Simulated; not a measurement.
BeCo:

```
Co Be
1.0
     2.60600    0.00000    0.00000
     0.00000    2.60600    0.00000
     0.00000    0.00000    2.60600
Co Be
1 1
Direct
  0.50000 0.50000 0.50000
  0.00000 0.00000 0.00000
```

Base run:

```yaml
Program: an electronic-structure code
Functional: PBE
Potentials_or_basis: built-in PAW
Cutoff: "420 eV (not typed: the program's choice for these potentials)"
k_mesh: 9 × 9 × 9
Occupations: fermi-dirac, width 0.05 eV
Spin: collinear spin, ferromagnetic start
Starting_moments: "[1.0, 0.0] μB"
Fixed_moment: 1 μB
```

Its results: pressure 1.2 GPa; site moments Co +1.00; Be -0.02 μB.

**Question.** After a change of settings the same cell gave: pressure 21.7 GPa; site moments Co +2.14; Be +0.11 μB. Which change was it?
A. fixed moment from 1 μB to 1.5 μB; moments at the start from [1.0, 0.0] to [1.5, 0.0]
B. fixed moment from 1 μB to 0.5 μB; moments at the start from [1.0, 0.0] to [0.5, 0.0]
C. fixed moment from 1 μB to 2 μB; moments at the start from [1.0, 0.0] to [2.0, 0.0]
D. fixed moment from 1 μB to 2.5 μB; moments at the start from [1.0, 0.0] to [2.5, 0.0]

**Answer.** D.

Caveats: the total moment is fixed, so each spin has its own Fermi level; the thresholds are loose for stress.

Cost: 7 timed runs behind this (PBE single point; inputs of 2 atoms) took 0.77 to 0.95 s of wall time each (median 0.86 s), on 2 threads of Intel Xeon 6975P-C (Granite Rapids). Launch command: `dft run input.yaml --threads 2 --pin off --max-ram 5632MiB --backend cpu --events-out ev --progress --plain --runs-dir out`. The hosts were shared with other jobs. The program was a development build.
